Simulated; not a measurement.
Runs of the program on IrPt. The structure is trigonal, space group R-3m (No. 166). Conventional cell: a = 2.785 Å, b = 2.785 Å, c = 13.499 Å, α = 90.00°, β = 90.00°, γ = 120.00°. Pt (site symmetry -3m) has 6 Ir at 2.77 Å and 6 Pt at 2.78 Å as nearest neighbours. Ir (site symmetry -3m) has 6 Pt at 2.77 Å and 6 Ir at 2.78 Å as nearest neighbours. The cell comes from a database or a generator and needn't be the stable form of this composition.

```csv
task,level,spin,cell,k mesh,cutoff (eV),points for each segment of the path,gap on the mesh (eV),pressure (GPa),relaxed volume (Å³/atom)
single point,PBEsol0,off,as given,6 × 6 × 6,420,-,none,-19.5,-
relaxation of cell and atoms,B3LYP,off,relaxed,6 × 6 × 6,420,-,none,0.0,15.26
single point,HSE06,"SOC, no magnetisation",as given,5 × 5 × 5,420,-,none,-9.1,-
relaxation of cell and atoms,HSEsol,off,relaxed,6 × 6 × 6,420,-,none,0.0,(a)
single point,PBE0,"SOC, no magnetisation",as given,5 × 5 × 5,420,-,none,-8.9,-
relaxation of cell and atoms,PBEsol0,off,relaxed,6 × 6 × 6,420,-,none,0.0,14.19
single point,B3LYP,off,as given,6 × 6 × 6,420,-,none,2.9,-
band structure,HSE03,off,as given,6 × 6 × 6,420,4,none,-11.6,-
band structure,HSE06,off,as given,6 × 6 × 6,420,4,none,-12.5,-
single point,r2SCANh,off,as given,6 × 6 × 6,500,-,none,-11.6,-
relaxation of cell and atoms,HSE03,off,relaxed,6 × 6 × 6,420,-,none,0.0,14.54
single point,r2SCAN50,off,as given,6 × 6 × 6,500,-,none,(b),-
```

Alike in all rows: potentials or basis built-in PAW; smearing fermi-dirac 0.05 eV; the mesh is coarse, so values aren't converged.

Task: Estimate the missing entries.

Result: (a) 14.22; (b) -21.3.

Caveats: all runs use coarse meshes; the PAW data sets come from PBE, with cores solved anew for the run's functional, which leaves a small shift of forces and pressure; the thresholds are loose for stress (some runs); the plane-wave basis is chosen anew once the cell has moved, so the energies of steps on either side of that aren't comparable (some runs); so large a pressure means that the cell lies far from this level's equilibrium, or that cutoff or potentials fall short (some runs); spin-orbit coupling is left out, which moves the levels of the heavy elements (some runs).

A k mesh can miss the band edges, and rows without SOC leave out spin-orbit coupling on Ir, Pt.

A gap of «none» marks a metal or a gap under the smearing width.

Time and hardware: 12 timed runs behind this (inputs of 2 atoms) needed 23 s to 1.8 min of wall time each (median 64 s), on one NVIDIA H100 GPU, with 2 threads of AMD EPYC 7R13 (Zen 3). Of these: r2SCANh single point, 23 s; HSE06 band structure, 55 s; HSE06 single point with spin-orbit coupling, 61 s; HSEsol cell relaxation, 67 s; B3LYP cell relaxation, 86 s; PBEsol0 cell relaxation, 1.8 min. Each time covers all that its run computed. The hosts were shared, so the times are rough. The program was a development build.
